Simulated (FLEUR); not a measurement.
# ZrC (Fm-3m) in FLEUR: further runs

The runs below take ZrC through band structure, equation of state, with SCAN.

All numbers are computed with FLEUR MaX-R8.1 (later development tree); they aren't measurements. Logs are shortened: lines on timing, memory, paths and dates and some standing lists are left out, and cuts for length are marked.

## Step 1: Starting point

Symmetry: Fm-3m, No. 225, cubic system. The conventional cell has a = 4.730 Å, b = 4.730 Å, c = 4.730 Å, α = 90.00°, β = 90.00°, γ = 90.00°. Zr (site symmetry m-3m) is surrounded by 6 C at 2.37 Å. Around C (site symmetry m-3m) lie 6 Zr at 2.37 Å.

## Step 2: Band structure, SCAN

File inp.xml:

```xml
<?xml version="1.0" encoding="UTF-8" standalone="no"?>
<fleurInput fleurInputVersion="0.39">
   <comment>
      ZrC                                                                                                 
   </comment>
   <calculationSetup>
      <cutoffs Kmax="4.42" Gmax="13.7" GmaxXC="13.7" numbands="0"/>
      <scfLoop itmax="80" minDistance="0.0001" maxIterBroyd="30" imix="Anderson" alpha="0.05" precondParam="0.0" spinf="2.0" sdNocoIR="T"/>
      <coreElectrons ctail="F" frcor="F" kcrel="0" coretail_lmax="0"/>
      <xcFunctional name="LibXC" relativisticCorrections="F">
         <LibXCName exchange="mgga_x_scan" correlation="mgga_c_scan"/>
         <AuxGGA exchange="117" correlation="130"/>
      </xcFunctional>
      <magnetism jspins="1"/>
      <soc l_soc="F" theta="0.0" phi="0.0" spav="F"/>
      <expertModes spex="0" secvar="F"/>
      <geometryOptimization l_f="F" forcealpha="1.0" forcemix="BFGS" epsdisp="0.00001" epsforce="0.00001"/>
      <ldaU l_linMix="F" mixParam="0.05" spinf="1.0"/>
   </calculationSetup>
   <cell>
      <bzIntegration valenceElectrons="16.0" mode="hist" fermiSmearingEnergy="0.00183747">
         <kPointListSelection listName="default-1"/>
         <!-- k-points included here -->
         <xi:include xmlns:xi="http://www.w3.org/2001/XInclude" href="kpts.xml"> </xi:include>
      </bzIntegration>
      <!-- symmetry operations included here -->
[... 34 lines left out ...]
         </electronConfig>
         <energyParameters s="2" p="2" d="3" f="4"/>
         <lo type="SCLO" l="0" n="2" eDeriv="2"/>
         <lo type="SCLO" l="1" n="2" eDeriv="2"/>
         <lo type="SCLO" l="2" n="3" eDeriv="2"/>
      </species>
   </atomSpecies>
   <atomGroups>
      <atomGroup species="Zirconium (Zr)">
         <relPos label="                   1">1.000/2.000 1.000/2.000 1.000/2.000</relPos>
         <force calculate="T" relaxXYZ="TTT"/>
      </atomGroup>
      <atomGroup species="Carbon (C)">
         <relPos label="                   2">.0000000000 .0000000000 .0000000000</relPos>
         <force calculate="T" relaxXYZ="TTT"/>
      </atomGroup>
   </atomGroups>
   <output dos="F" band="F" slice="F">
      <checks vchk="F" cdinf="F"/>
      <bandDOS minEnergy="-.5*Htr" maxEnergy="0.5*Htr" sigma="0.015" storeEVData="T"/>
      <vacuumDOS vacdos="F" integ="F" star="F" nstars="0" locx1="0.0" locy1="0.0" locx2="0.0" locy2="0.0" nstm="0" tworkf="0.0"/>
      <unfoldingBand unfoldBand="F" supercellX="1" supercellY="1" supercellZ="1"/>
      <plotting iplot="0" polar="F">
         <plot TwoD="T" vec1="  1.0  0.0  0.0" vec2="  0.0  1.0  0.0" vec3="  0.0  0.0  1.0" zero="  0.0  0.0  0.0" file="plot"/>
      </plotting>
      <chargeDensitySlicing numkpt="0" minEigenval="0.0" maxEigenval="0.0" nnne="0" pallst="F"/>
      <specialOutput eonly="F"/>
      <moessbauerParams electricFieldGradient="T" isomerShift="T" coreHyperfine="T" valenceHyperfine="T"/>
      <magneticCircularDichroism mcd="F" energyLo="-10.0" energyUp="0.0"/>
   </output>
  <!-- We include the file relax.xml here to enable relaxations (see documentation) -->
  <xi:include xmlns:xi="http://www.w3.org/2001/XInclude" href="relax.xml"> <xi:fallback/> </xi:include>
</fleurInput>
```

File crystal.txt:

```
ZrC
&input cartesian=F /
0.0000000000  2.3650000000  2.3650000000
2.3650000000  0.0000000000  2.3650000000
2.3650000000  2.3650000000  0.0000000000
1.8897261246
1.0 1.0 1.0

2
40 0.5000000000  0.5000000000  0.5000000000
6 0.0000000000  0.0000000000  0.0000000000

&kpt div1=10 div2=10 div3=10 gamma=T /
```

File inp.xml (bands):

```
<?xml version="1.0" encoding="UTF-8" standalone="no"?>
<fleurInput fleurInputVersion="0.39">
   <comment>
      ZrC                                                                                                 
   </comment>
   <calculationSetup>
      <cutoffs Kmax="4.42" Gmax="13.7" GmaxXC="13.7" numbands="0"/>
      <scfLoop itmax="80" minDistance="0.0001" maxIterBroyd="30" imix="Anderson" alpha="0.05" precondParam="0.0" spinf="2.0" sdNocoIR="T"/>
      <coreElectrons ctail="F" frcor="F" kcrel="0" coretail_lmax="0"/>
      <xcFunctional name="LibXC" relativisticCorrections="F">
         <LibXCName exchange="mgga_x_scan" correlation="mgga_c_scan"/>
         <AuxGGA exchange="117" correlation="130"/>
      </xcFunctional>
      <magnetism jspins="1"/>
      <soc l_soc="F" theta="0.0" phi="0.0" spav="F"/>
      <expertModes spex="0" secvar="F"/>
      <geometryOptimization l_f="F" forcealpha="1.0" forcemix="BFGS" epsdisp="0.00001" epsforce="0.00001"/>
      <ldaU l_linMix="F" mixParam="0.05" spinf="1.0"/>
   </calculationSetup>
   <cell>
      <bzIntegration valenceElectrons="16.0" mode="hist" fermiSmearingEnergy="0.00183747">
         <kPointListSelection listName="path-1"/>
         <!-- k-points included here -->
         <xi:include xmlns:xi="http://www.w3.org/2001/XInclude" href="kpts.xml"> </xi:include>
      </bzIntegration>
      <!-- symmetry operations included here -->
      <xi:include xmlns:xi="http://www.w3.org/2001/XInclude" href="sym.xml"> </xi:include>
[... 33 lines left out ...]
         </electronConfig>
         <energyParameters s="2" p="2" d="3" f="4"/>
         <lo type="SCLO" l="0" n="2" eDeriv="2"/>
         <lo type="SCLO" l="1" n="2" eDeriv="2"/>
         <lo type="SCLO" l="2" n="3" eDeriv="2"/>
      </species>
   </atomSpecies>
   <atomGroups>
      <atomGroup species="Zirconium (Zr)">
         <relPos label="                   1">1.000/2.000 1.000/2.000 1.000/2.000</relPos>
         <force calculate="T" relaxXYZ="TTT"/>
      </atomGroup>
      <atomGroup species="Carbon (C)">
         <relPos label="                   2">.0000000000 .0000000000 .0000000000</relPos>
         <force calculate="T" relaxXYZ="TTT"/>
      </atomGroup>
   </atomGroups>
   <output dos="F" band="T" slice="F">
      <checks vchk="F" cdinf="F"/>
      <bandDOS minEnergy="-.5*Htr" maxEnergy="0.5*Htr" sigma="0.015" storeEVData="T"/>
      <vacuumDOS vacdos="F" integ="F" star="F" nstars="0" locx1="0.0" locy1="0.0" locx2="0.0" locy2="0.0" nstm="0" tworkf="0.0"/>
      <unfoldingBand unfoldBand="F" supercellX="1" supercellY="1" supercellZ="1"/>
      <plotting iplot="0" polar="F">
         <plot TwoD="T" vec1="  1.0  0.0  0.0" vec2="  0.0  1.0  0.0" vec3="  0.0  0.0  1.0" zero="  0.0  0.0  0.0" file="plot"/>
      </plotting>
      <chargeDensitySlicing numkpt="0" minEigenval="0.0" maxEigenval="0.0" nnne="0" pallst="F"/>
      <specialOutput eonly="F"/>
      <moessbauerParams electricFieldGradient="T" isomerShift="T" coreHyperfine="T" valenceHyperfine="T"/>
      <magneticCircularDichroism mcd="F" energyLo="-10.0" energyUp="0.0"/>
   </output>
  <!-- We include the file relax.xml here to enable relaxations (see documentation) -->
  <xi:include xmlns:xi="http://www.w3.org/2001/XInclude" href="relax.xml"> <xi:fallback/> </xi:include>
</fleurInput>
```

Potentials or basis: all-electron, FLAPW.

Run with:

```
$ inpgen -f crystal.txt -profile fastHighL
$ # inp.xml edited to the form shown
$ fleur_MPI
$ fleur_MPI   # second run, on inp.xml (bands)
```

The log of the run:

```text
Welcome to FLEUR        (www.flapw.de)
      MaX-Release 8.1          (www.max-centre.eu)
 func_ids         267         263         267         263
 MetaGGA potential functional detected - V_tau will be computed
 Auxiliary Potential for radial basis: exchange=         117  correlation=         130
The functional 'SCAN exchange of Sun, Ruzsinszky, and Perdew' is an exchange functional, it belongs to the 'MGGA' family and is defined in the reference(s):
[1] J. Sun, A. Ruzsinszky, and J. P. Perdew.,  Phys. Rev. Lett. 115, 036402 (2015)
The functional 'SCAN correlation of Sun, Ruzsinszky, and Perdew' is a correlation functional, it belongs to the 'MGGA' family and is defined in the reference(s):
[1] J. Sun, A. Ruzsinszky, and J. P. Perdew.,  Phys. Rev. Lett. 115, 036402 (2015)
 Using same functional for VXC and EXC

 ========== k-point set info ==========
 Selected k-point list: default-1
 k-point list type: mesh
 10 x 10 x 10
 Number of k points: 47

 ------------Calculation Setup---------------------------
 Number of MPI-tasks      :            1
 Number of PE/node        :            1
 Number of OMP-threads    :            1
 Most efficient MPI parallelization for:
           1          47
 Additional eigenvalue parallelization possible
 Number of basis functions:          344
 Approximate size of matrices (H+S) per k-point:         0.002 GB
 --------------------------------------------------------
The functional 'Hammer, Hansen, and Norskov' is an exchange functional, it belongs to the 'GGA' family and is defined in the reference(s):
[1] B. Hammer, L. B. Hansen, and J. K. Nørskov.,  Phys. Rev. B 59, 7413 (1999)
The functional 'Perdew, Burke & Ernzerhof' is a correlation functional, it belongs to the 'GGA' family and is defined in the reference(s):
[1] J. P. Perdew, K. Burke, and M. Ernzerhof.,  Phys. Rev. Lett. 77, 3865 (1996)
[2] J. P. Perdew, K. Burke, and M. Ernzerhof.,  Phys. Rev. Lett. 78, 1396 (1997)
 Using same functional for VXC and EXC
 Using auxiliary GGA potential for the first iteration of MetaGGA calculation.
Nuclear radius smaller than smallest radial mesh point for atom type 2 -- skipping its core isomer shift
Nuclear radius smaller than smallest radial mesh point for atom type 2 -- skipping its isomer shift
 Reset of history
 Reset of history
 Iteration:     1   Distance:      29.84488952 me/bohr^3
The functional 'Hammer, Hansen, and Norskov' is an exchange functional, it belongs to the 'GGA' family and is defined in the reference(s):
[1] B. Hammer, L. B. Hansen, and J. K. Nørskov.,  Phys. Rev. B 59, 7413 (1999)
The functional 'Perdew, Burke & Ernzerhof' is a correlation functional, it belongs to the 'GGA' family and is defined in the reference(s):
[1] J. P. Perdew, K. Burke, and M. Ernzerhof.,  Phys. Rev. Lett. 77, 3865 (1996)
[2] J. P. Perdew, K. Burke, and M. Ernzerhof.,  Phys. Rev. Lett. 78, 1396 (1997)
 Using same functional for VXC and EXC
Nuclear radius smaller than smallest radial mesh point for atom type 2 -- skipping its core isomer shift
Nuclear radius smaller than smallest radial mesh point for atom type 2 -- skipping its isomer shift
 Iteration:     2   Distance:      25.22428435 me/bohr^3
The functional 'Hammer, Hansen, and Norskov' is an exchange functional, it belongs to the 'GGA' family and is defined in the reference(s):
[1] B. Hammer, L. B. Hansen, and J. K. Nørskov.,  Phys. Rev. B 59, 7413 (1999)
The functional 'Perdew, Burke & Ernzerhof' is a correlation functional, it belongs to the 'GGA' family and is defined in the reference(s):
[1] J. P. Perdew, K. Burke, and M. Ernzerhof.,  Phys. Rev. Lett. 77, 3865 (1996)
[2] J. P. Perdew, K. Burke, and M. Ernzerhof.,  Phys. Rev. Lett. 78, 1396 (1997)
 Using same functional for VXC and EXC
Nuclear radius smaller than smallest radial mesh point for atom type 2 -- skipping its core isomer shift
Nuclear radius smaller than smallest radial mesh point for atom type 2 -- skipping its isomer shift
 Iteration:     3   Distance:      22.94035445 me/bohr^3
The functional 'Hammer, Hansen, and Norskov' is an exchange functional, it belongs to the 'GGA' family and is defined in the reference(s):
[1] B. Hammer, L. B. Hansen, and J. K. Nørskov.,  Phys. Rev. B 59, 7413 (1999)
The functional 'Perdew, Burke & Ernzerhof' is a correlation functional, it belongs to the 'GGA' family and is defined in the reference(s):
[1] J. P. Perdew, K. Burke, and M. Ernzerhof.,  Phys. Rev. Lett. 77, 3865 (1996)
[2] J. P. Perdew, K. Burke, and M. Ernzerhof.,  Phys. Rev. Lett. 78, 1396 (1997)
 Using same functional for VXC and EXC
Nuclear radius smaller than smallest radial mesh point for atom type 2 -- skipping its core isomer shift
Nuclear radius smaller than smallest radial mesh point for atom type 2 -- skipping its isomer shift
 Iteration:     4   Distance:      12.83965128 me/bohr^3
The functional 'Hammer, Hansen, and Norskov' is an exchange functional, it belongs to the 'GGA' family and is defined in the reference(s):
[1] B. Hammer, L. B. Hansen, and J. K. Nørskov.,  Phys. Rev. B 59, 7413 (1999)
[... 74 lines left out ...]
[2] J. P. Perdew, K. Burke, and M. Ernzerhof.,  Phys. Rev. Lett. 78, 1396 (1997)
 Using same functional for VXC and EXC
Nuclear radius smaller than smallest radial mesh point for atom type 2 -- skipping its core isomer shift
Nuclear radius smaller than smallest radial mesh point for atom type 2 -- skipping its isomer shift
 Iteration:    13   Distance:       0.00243063 me/bohr^3
The functional 'Hammer, Hansen, and Norskov' is an exchange functional, it belongs to the 'GGA' family and is defined in the reference(s):
[1] B. Hammer, L. B. Hansen, and J. K. Nørskov.,  Phys. Rev. B 59, 7413 (1999)
The functional 'Perdew, Burke & Ernzerhof' is a correlation functional, it belongs to the 'GGA' family and is defined in the reference(s):
[1] J. P. Perdew, K. Burke, and M. Ernzerhof.,  Phys. Rev. Lett. 77, 3865 (1996)
[2] J. P. Perdew, K. Burke, and M. Ernzerhof.,  Phys. Rev. Lett. 78, 1396 (1997)
 Using same functional for VXC and EXC
Nuclear radius smaller than smallest radial mesh point for atom type 2 -- skipping its core isomer shift
Nuclear radius smaller than smallest radial mesh point for atom type 2 -- skipping its isomer shift
 Iteration:    14   Distance:       0.00052110 me/bohr^3
The functional 'Hammer, Hansen, and Norskov' is an exchange functional, it belongs to the 'GGA' family and is defined in the reference(s):
[1] B. Hammer, L. B. Hansen, and J. K. Nørskov.,  Phys. Rev. B 59, 7413 (1999)
The functional 'Perdew, Burke & Ernzerhof' is a correlation functional, it belongs to the 'GGA' family and is defined in the reference(s):
[1] J. P. Perdew, K. Burke, and M. Ernzerhof.,  Phys. Rev. Lett. 77, 3865 (1996)
[2] J. P. Perdew, K. Burke, and M. Ernzerhof.,  Phys. Rev. Lett. 78, 1396 (1997)
 Using same functional for VXC and EXC
Nuclear radius smaller than smallest radial mesh point for atom type 2 -- skipping its core isomer shift
Nuclear radius smaller than smallest radial mesh point for atom type 2 -- skipping its isomer shift
 Iteration:    15   Distance:       0.00008501 me/bohr^3

 ********************************************************************
 Run finished successfully
 Stop message:
   all done
 ********************************************************************
```

Wall time 42 s (1 thread of Arm Neoverse V1, shared host); peak memory 0.08 GiB.

Results:

- Free energy: -98993.0107 eV
- Band gap along the path: none (metal or under the smearing width)
- Valence electrons inside the program's atomic spheres: Zr 9.79; C 2.75 (radii Zr 2.51, C 1.63 bohr)

Levels at the corners of the path, in eV from the Fermi level:
| point | band 4 | band 5 | band 6 | band 7 | band 8 | band 9 | band 10 | band 11 | band 12 | band 13 |
| --- | --- | --- | --- | --- | --- | --- | --- | --- | --- | --- |
| Γ | -26.95 | -12.05 | 0.91 | 0.91 | 0.91 | 1.28 | 1.28 | 1.28 | 2.92 | 2.92 |
| X | -27.22 | -10.88 | -2.29 | -1.63 | -0.03 | -0.03 | 4.55 | 5.86 | 5.86 | 8.09 |
| W | -27.25 | -10.20 | -2.76 | -2.47 | -2.47 | 3.47 | 3.47 | 5.87 | 7.17 | 7.25 |
| K | -27.15 | -10.27 | -3.14 | -2.46 | -1.68 | 1.64 | 5.09 | 5.62 | 7.52 | 7.64 |
| Γ | -26.95 | -12.05 | 0.91 | 0.91 | 0.91 | 1.28 | 1.28 | 1.28 | 2.92 | 2.92 |
| L | -27.02 | -9.03 | -5.44 | -3.04 | -3.04 | 4.71 | 4.71 | 5.59 | 6.76 | 10.44 |
| U | -27.15 | -10.27 | -3.14 | -2.46 | -1.68 | 1.64 | 5.09 | 5.62 | 7.52 | 7.64 |
| W | -27.25 | -10.20 | -2.76 | -2.47 | -2.47 | 3.47 | 3.47 | 5.87 | 7.17 | 7.25 |
| L | -27.02 | -9.03 | -5.44 | -3.04 | -3.04 | 4.71 | 4.71 | 5.59 | 6.76 | 10.44 |
| K | -27.15 | -10.27 | -3.14 | -2.46 | -1.68 | 1.64 | 5.09 | 5.62 | 7.52 | 7.64 |
| U | -27.15 | -10.27 | -3.14 | -2.46 | -1.68 | 1.64 | 5.09 | 5.62 | 7.52 | 7.64 |
| X | -27.22 | -10.88 | -2.29 | -1.63 | -0.03 | -0.03 | 4.55 | 5.86 | 5.86 | 8.09 |

Core levels (eV from the Fermi level):
| atom | levels |
| --- | --- |
| 1 Zr | 1s1/2 -17812.2, 2s1/2 -2462.2, 2p1/2 -2253.0, 2p3/2 -2167.1, 3s1/2 -398.4, 3p1/2 -320.5, 3p3/2 -306.8, 3d3/2 -169.8, 3d5/2 -167.3 |
| 2 C | 1s1/2 -264.8 |

Caveat: the meta-GGA is that of a development version, with a GGA for the radial functions and cores and without core tails.

(Part 1 of 2 ends here.)
